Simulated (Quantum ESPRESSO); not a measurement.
# NaMgF3 (Pm-3m) in Quantum ESPRESSO: convergence with wavefunction cutoff

Aim: find how far wavefunction cutoff must go before the results for NaMgF3 settle, at PBE. This setting moves, with any that are tied to it; all else stays.

Everything below comes from runs of Quantum ESPRESSO 7.5. Logs are shortened: lines on timing, memory, paths and dates and some standing lists are left out, and cuts for length are marked.

## (1) The crystal as given

The structure is cubic, space group Pm-3m (No. 221). Conventional cell: a = 3.951 Å, b = 3.951 Å, c = 3.951 Å, α = 90.00°, β = 90.00°, γ = 90.00°. Around Mg (site symmetry m-3m) lie 6 F at 1.98 Å. Na (site symmetry m-3m) has 12 F at 2.79 Å as nearest neighbours. Around F (site symmetry 4/mmm) lie 2 Mg at 1.98 Å.

The cell comes from a database or a generator and needn't be the stable form of this composition.

## (2) With wavefunction cutoff 35 Ry

File pw.in:

```
&CONTROL
  calculation = 'scf'
  prefix = 'pwscf'
  outdir = './tmp'
  pseudo_dir = './pseudo'
  tprnfor = .true.
  tstress = .true.
  disk_io = 'nowf'
/
&SYSTEM
  ibrav = 0
  nat = 5
  ntyp = 3
  ecutwfc = 35
  nbnd = 28
  occupations = 'smearing'
  smearing = 'mv'
  degauss = 0.00367493
/
&ELECTRONS
  conv_thr = 1d-09
  electron_maxstep = 120
  mixing_beta = 0.5
/
ATOMIC_SPECIES
Mg    24.3050 Mg.upf
Na    22.9898 Na.upf
F     18.9984 F.upf
CELL_PARAMETERS angstrom
   3.9508390000    0.0000000000    0.0000000000
   0.0000000000    3.9508390000    0.0000000000
   0.0000000000    0.0000000000    3.9508390000
ATOMIC_POSITIONS crystal
Mg     0.5000000000    0.5000000000    0.5000000000
Na     0.0000000000    0.0000000000    0.0000000000
F      0.0000000000    0.5000000000    0.5000000000
F      0.5000000000    0.0000000000    0.5000000000
F      0.5000000000    0.5000000000    0.0000000000
K_POINTS automatic
7 7 7 0 0 0
```

Potentials or basis: PseudoDojo 0.4 SR PBE stringent.

Run with:

```sh
$ OMP_NUM_THREADS=1 pw.x -in pw.in > pw.out
```

Wall time 10 s (1 thread of Arm Neoverse V1, shared host); peak memory 0.05 GiB.

Results:

- Free energy: -4806.3283 eV
- Pressure: -540.5 GPa
- Band gap on the k mesh: 5.15 eV, indirect (least direct gap 5.47 eV)

## (3) With wavefunction cutoff 44 Ry

Edit pw.in of step 2 so:

```diff
@@ -13,3 +13,3 @@
   ntyp = 3
-  ecutwfc = 35
+  ecutwfc = 44
   nbnd = 28
```

Potentials or basis: PseudoDojo 0.4 SR PBE stringent.

Run with:

```sh
$ OMP_NUM_THREADS=1 pw.x -in pw.in > pw.out
```

It took 11 s on 1 thread of Arm Neoverse V1, shared host; peak memory 0.06 GiB.

What came out:

| Quantity | Value |
| --- | --- |
| Free energy | -4858.3438 eV |
| Pressure | -255.3 GPa |
| Band gap on the k mesh | 5.81 eV, indirect (least direct gap 6.29 eV) |

## (4) With wavefunction cutoff 53 Ry

Edit pw.in of step 3 so:

```diff
@@ -13,3 +13,3 @@
   ntyp = 3
-  ecutwfc = 44
+  ecutwfc = 53
   nbnd = 28
```

Run with:

```sh
$ OMP_NUM_THREADS=1 pw.x -in pw.in > pw.out
```

It took 20 s on 1 thread of Arm Neoverse V1, shared host; peak memory 0.07 GiB.

What came out:

```
Free energy            : -4876.1719 eV
Pressure               : -91.1 GPa
Band gap on the k mesh : 5.93 eV, indirect (least direct gap 6.33 eV)
```

## (5) With wavefunction cutoff 62 Ry

Edit pw.in of step 4 so:

```diff
@@ -13,3 +13,3 @@
   ntyp = 3
-  ecutwfc = 53
+  ecutwfc = 62
   nbnd = 28
```

Run with:

```sh
$ OMP_NUM_THREADS=1 pw.x -in pw.in > pw.out
```

It took 25 s on 1 thread of Arm Neoverse V1, shared host; peak memory 0.08 GiB.

What came out:

* Free energy: -4880.9184 eV
* Pressure: -22.7 GPa
* Band gap on the k mesh: 5.99 eV, indirect (least direct gap 6.40 eV)

## (6) With wavefunction cutoff 70 Ry

Edit pw.in of step 5 so:

```diff
@@ -13,3 +13,3 @@
   ntyp = 3
-  ecutwfc = 62
+  ecutwfc = 70
   nbnd = 28
```

Potentials or basis: PseudoDojo 0.4 SR PBE stringent.

Run with:

```sh
$ OMP_NUM_THREADS=1 pw.x -in pw.in > pw.out
```

Wall time 27 s (1 thread of Arm Neoverse V1, shared host); peak memory 0.1 GiB.

Results (log left out):

- Free energy: -4881.7480 eV
- Pressure: -4.5 GPa
- Band gap on the k mesh: 6.00 eV, indirect (least direct gap 6.40 eV)

## (7) With wavefunction cutoff 79 Ry

Edit pw.in of step 6 so:

```diff
@@ -13,3 +13,3 @@
   ntyp = 3
-  ecutwfc = 70
+  ecutwfc = 79
   nbnd = 28
```

Run with:

```sh
$ OMP_NUM_THREADS=1 pw.x -in pw.in > pw.out
```

Wall time 39 s (1 thread of Arm Neoverse V1, shared host); peak memory 0.12 GiB.

The run converged. Its results:

```yaml
Free_energy: -4881.8768 eV
Pressure: -0.2 GPa
Band_gap_on_the_k_mesh: 6.00 eV, indirect (least direct gap 6.41 eV)
```

## (8) With wavefunction cutoff 88 Ry

Edit pw.in of step 7 so:

```diff
@@ -13,3 +13,3 @@
   ntyp = 3
-  ecutwfc = 79
+  ecutwfc = 88
   nbnd = 28
```

Run with:

```sh
$ OMP_NUM_THREADS=1 pw.x -in pw.in > pw.out
```

It took 42 s on 1 thread of Arm Neoverse V1, shared host; peak memory 0.13 GiB.

Results (log left out):

- Free energy: -4881.8818 eV
- Pressure: 0.1 GPa
- Band gap on the k mesh: 6.00 eV, indirect (least direct gap 6.41 eV)

## (9) With wavefunction cutoff 106 Ry

Edit pw.in of step 8 so:

```diff
@@ -13,3 +13,3 @@
   ntyp = 3
-  ecutwfc = 88
+  ecutwfc = 106
   nbnd = 28
```

Potentials or basis: PseudoDojo 0.4 SR PBE stringent.

Run with:

```sh
$ OMP_NUM_THREADS=1 pw.x -in pw.in > pw.out
```

It took 59 s on 1 thread of Arm Neoverse V1, shared host; peak memory 0.16 GiB.

The run converged. Its results:

```yaml
Free_energy: -4881.8838 eV
Pressure: 0.1 GPa
Band_gap_on_the_k_mesh: 6.00 eV, indirect (least direct gap 6.41 eV)
```

## (10) With wavefunction cutoff 132 Ry

Edit pw.in of step 9 so:

```diff
@@ -13,3 +13,3 @@
   ntyp = 3
-  ecutwfc = 106
+  ecutwfc = 132
   nbnd = 28
```

Potentials or basis: PseudoDojo 0.4 SR PBE stringent.

Run with:

```sh
$ OMP_NUM_THREADS=1 pw.x -in pw.in > pw.out
```

pw.out:

```text
This program is part of the open-source Quantum ESPRESSO suite
     for quantum simulation of materials; please cite
         "P. Giannozzi et al., J. Phys.:Condens. Matter 21 395502 (2009);
         "P. Giannozzi et al., J. Phys.:Condens. Matter 29 465901 (2017);
         "P. Giannozzi et al., J. Chem. Phys. 152 154105 (2020);
     in publications or presentations arising from this work. More details at

     Message from routine setup:
     using ibrav=0 with symmetry is DISCOURAGED, use correct ibrav instead

     G-vector sticks info
     --------------------
     sticks:   dense  smooth     PW     G-vecs:    dense   smooth      PW
     Sum        2353    2353    657                85159    85159   12533

     Using Slab Decomposition

     bravais-lattice index     =            0
     lattice parameter (alat)  =       7.4660  a.u.
     unit-cell volume          =     416.1641 (a.u.)^3
     number of atoms/cell      =            5
     number of atomic types    =            3
     number of electrons       =        40.00
     number of Kohn-Sham states=           28
     kinetic-energy cutoff     =     132.0000  Ry
     charge density cutoff     =     528.0000  Ry
     scf convergence threshold =      1.0E-09
     mixing beta               =       0.5000
     number of iterations used =            8  plain     mixing
     Exchange-correlation= PBE
                           (   1   4   3   4   0   0   0)

     celldm(1)=   7.466004  celldm(2)=   0.000000  celldm(3)=   0.000000
     celldm(4)=   0.000000  celldm(5)=   0.000000  celldm(6)=   0.000000

     crystal axes: (cart. coord. in units of alat)
               a(1) = (   1.000000   0.000000   0.000000 )
               a(2) = (   0.000000   1.000000   0.000000 )
               a(3) = (   0.000000   0.000000   1.000000 )

     reciprocal axes: (cart. coord. in units 2 pi/alat)
               b(1) = (  1.000000  0.000000  0.000000 )
               b(2) = (  0.000000  1.000000  0.000000 )
               b(3) = (  0.000000  0.000000  1.000000 )

     PseudoPot. # 1 for Mg read from file:
     Mg.upf
     Pseudo is Norm-conserving, Zval = 10.0
     Generated using ONCVPSP code by D. R. Hamann
     Using radial grid of 1510 points,  4 beta functions with:
                l(1) =   0
                l(2) =   0
                l(3) =   1
                l(4) =   1

     PseudoPot. # 2 for Na read from file:
     Na.upf
     Pseudo is Norm-conserving, Zval =  9.0
     Generated using ONCVPSP code by D. R. Hamann
     Using radial grid of 1992 points,  4 beta functions with:
                l(1) =   0
                l(2) =   0
                l(3) =   1
                l(4) =   1

     PseudoPot. # 3 for F  read from file:
     F.upf
     Pseudo is Norm-conserving + core correction, Zval =  7.0
     Generated using ONCVPSP code by D. R. Hamann
     Using radial grid of  832 points,  5 beta functions with:
                l(1) =   0
                l(2) =   0
                l(3) =   1
                l(4) =   1
                l(5) =   2

     atomic species   valence    mass     pseudopotential
     Mg               10.00    24.30500     Mg( 1.00)
     Na                9.00    22.98980     Na( 1.00)
     F                 7.00    18.99840     F ( 1.00)

     48 Sym. Ops., with inversion, found

   Cartesian axes

     site n.     atom                  positions (alat units)
         1        Mg     tau(   1) = (   0.5000000   0.5000000   0.5000000  )
         2        Na     tau(   2) = (   0.0000000   0.0000000   0.0000000  )
         3        F      tau(   3) = (   0.0000000   0.5000000   0.5000000  )
         4        F      tau(   4) = (   0.5000000   0.0000000   0.5000000  )
         5        F      tau(   5) = (   0.5000000   0.5000000   0.0000000  )

     number of k points=    20  Marzari-Vanderbilt smearing, width (Ry)=  0.0037
                       cart. coord. in units 2pi/alat
        k(    1) = (   0.0000000   0.0000000   0.0000000), wk =   0.0058309
        k(    2) = (   0.0000000   0.0000000   0.1428571), wk =   0.0349854
        k(    3) = (   0.0000000   0.0000000   0.2857143), wk =   0.0349854
        k(    4) = (   0.0000000   0.0000000   0.4285714), wk =   0.0349854
        k(    5) = (   0.0000000   0.1428571   0.1428571), wk =   0.0699708
        k(    6) = (   0.0000000   0.1428571   0.2857143), wk =   0.1399417
[... 12 lines left out ...]
        k(   19) = (   0.2857143   0.4285714   0.4285714), wk =   0.1399417
        k(   20) = (   0.4285714   0.4285714   0.4285714), wk =   0.0466472

     Dense  grid:    85159 G-vectors     FFT dimensions: (  60,  60,  60)

     Initial potential from superposition of free atoms

     starting charge      39.9929, renormalised to      40.0000
     Starting wfcs are   22 randomized atomic wfcs +    6 random wfcs

     Self-consistent Calculation

     iteration #  1     ecut=   132.00 Ry     beta= 0.50
     Davidson diagonalization with overlap
     ethr =  1.00E-02,  avg # of iterations =  5.5

     total energy              =    -358.66662975 Ry
     estimated scf accuracy    <       0.51229472 Ry

     iteration #  2     ecut=   132.00 Ry     beta= 0.50
     Davidson diagonalization with overlap
     ethr =  1.28E-03,  avg # of iterations =  2.0

     total energy              =    -358.80380498 Ry
     estimated scf accuracy    <       0.05683683 Ry

     iteration #  3     ecut=   132.00 Ry     beta= 0.50
     Davidson diagonalization with overlap
     ethr =  1.42E-04,  avg # of iterations =  2.1
[... 29 lines left out ...]
     total energy              =    -358.81190985 Ry
     estimated scf accuracy    <       0.00000001 Ry

     iteration #  8     ecut=   132.00 Ry     beta= 0.50
     Davidson diagonalization with overlap
     ethr =  3.61E-11,  avg # of iterations =  2.0

     total energy              =    -358.81190985 Ry
     estimated scf accuracy    <          6.0E-09 Ry

     iteration #  9     ecut=   132.00 Ry     beta= 0.50
     Davidson diagonalization with overlap
     ethr =  1.50E-11,  avg # of iterations =  2.0

     End of self-consistent calculation

          k = 0.0000 0.0000 0.0000 ( 10779 PWs)   bands (ev):

   -69.1884 -46.8948 -35.9766 -35.9766 -35.9766 -18.8036 -18.8036 -18.8036
   -18.7074 -17.9578 -17.9578  -1.1280  -1.1280  -1.1280   0.8459   0.8459
     0.8459   1.0328   1.0328   1.0328   7.4385  14.7864  15.0602  15.0602
    16.8507  16.8507  16.8507  17.8352

          k = 0.0000 0.0000 0.1429 ( 10703 PWs)   bands (ev):

   -69.1884 -46.8947 -35.9782 -35.9766 -35.9766 -18.8474 -18.8033 -18.8033
   -18.6323 -17.9780 -17.9562  -1.0982  -1.0779  -1.0779   0.8017   0.8017
     0.8090   0.8286   1.0040   1.0040   7.7779  14.1304  15.0843  15.3005
    16.7228  16.7228  17.8232  17.9201

          k = 0.0000 0.0000 0.2857 ( 10663 PWs)   bands (ev):

   -69.1884 -46.8946 -35.9816 -35.9765 -35.9765 -18.8952 -18.8027 -18.8027
   -18.4989 -18.0387 -17.9528  -0.9905  -0.9498  -0.9498   0.3595   0.6530
     0.6530   0.7277   0.9738   0.9738   8.6656  12.7458  15.6885  15.8984
    16.4971  16.4971  18.0515  18.0515
[... 108 lines left out ...]
   -69.1882 -46.8941 -35.9840 -35.9840 -35.9812 -18.8321 -18.8254 -18.8086
   -18.1814 -18.1034 -18.0941  -2.1566  -0.7112  -0.4528  -0.4475   0.0796
     0.2859   1.2349   1.2361   1.4292  11.6643  13.1083  13.3336  14.6971
    15.0843  16.2332  16.3301  17.6665

          k = 0.4286 0.4286 0.4286 ( 10639 PWs)   bands (ev):

   -69.1882 -46.8940 -35.9839 -35.9839 -35.9839 -18.8189 -18.8133 -18.8133
   -18.1452 -18.1130 -18.1130  -2.3725  -0.6838  -0.6457  -0.6457   0.2869
     0.2869   1.4165   1.4165   1.4434  11.7714  13.5372  14.0958  14.0958
    15.0840  15.0840  15.4719  17.2966

     the Fermi energy is     2.5686 ev

!    total energy              =    -358.81190985 Ry
     estimated scf accuracy    <          4.9E-11 Ry
     smearing contrib. (-TS)   =       0.00000000 Ry
     internal energy E=F+TS    =    -358.81190985 Ry

     The total energy is F=E-TS. E is the sum of the following terms:
     one-electron contribution =    -214.58803875 Ry
     hartree contribution      =     120.82667787 Ry
     xc contribution           =     -63.23868934 Ry
     ewald contribution        =    -201.81185963 Ry

     convergence has been achieved in   9 iterations

     Forces acting on atoms (cartesian axes, Ry/au):

     atom    1 type  1   force =     0.00000000    0.00000000    0.00000000
     atom    2 type  2   force =     0.00000000    0.00000000    0.00000000
     atom    3 type  3   force =     0.00000000    0.00000000    0.00000000
     atom    4 type  3   force =     0.00000000    0.00000000    0.00000000
     atom    5 type  3   force =     0.00000000    0.00000000    0.00000000

     Total force =     0.000000     Total SCF correction =     0.000000

     Computing stress (Cartesian axis) and pressure

          total   stress  (Ry/bohr**3)                   (kbar)     P=        0.87
   0.00000589   0.00000000   0.00000000            0.87        0.00        0.00
   0.00000000   0.00000589   0.00000000            0.00        0.87        0.00
   0.00000000   0.00000000   0.00000589            0.00        0.00        0.87

=------------------------------------------------------------------------------=
   JOB DONE.
=------------------------------------------------------------------------------=
```

Wall time 85 s (1 thread of Arm Neoverse V1, shared host); peak memory 0.21 GiB.

Results:

| Quantity | Value |
| --- | --- |
| Free energy | -4881.8847 eV |
| Pressure | 0.1 GPa |
| Band gap on the k mesh | 6.00 eV, indirect (least direct gap 6.41 eV) |

## (11) The series at a glance

```tsv
wavefunction cutoff	energy less the tightest run, at zero smearing (meV/atom)	pressure (GPa)	gap on the mesh (eV)	SCF cycles	CPU time (s)	peak memory (GiB)
35 Ry	15111.29	-540.49	5.153	9	10	0.05
44 Ry	4708.20	-255.33	5.813	9	11	0.06
53 Ry	1142.57	-91.08	5.927	9	20	0.07
62 Ry	193.27	-22.69	5.990	9	25	0.08
70 Ry	27.36	-4.54	5.996	9	27	0.1
79 Ry	1.60	-0.22	5.996	9	39	0.12
88 Ry	0.58	0.10	5.996	9	42	0.13
106 Ry	0.19	0.10	5.995	9	59	0.16
132 Ry	0.00	0.09	5.995	9	85	0.21
```

Against the tightest run, the energy stays within 1 meV/atom from 88 Ry on; the pressure stays within 0.1 GPa from 88 Ry on; the gap on the mesh stays within 0.01 eV from 62 Ry on. The tightest run that finished is the yardstick and may itself not be fully converged.

Caveats: this smearing can shift energies of a crystal with a gap; an odd mesh through Γ misses points on the zone boundary, where band edges often lie.
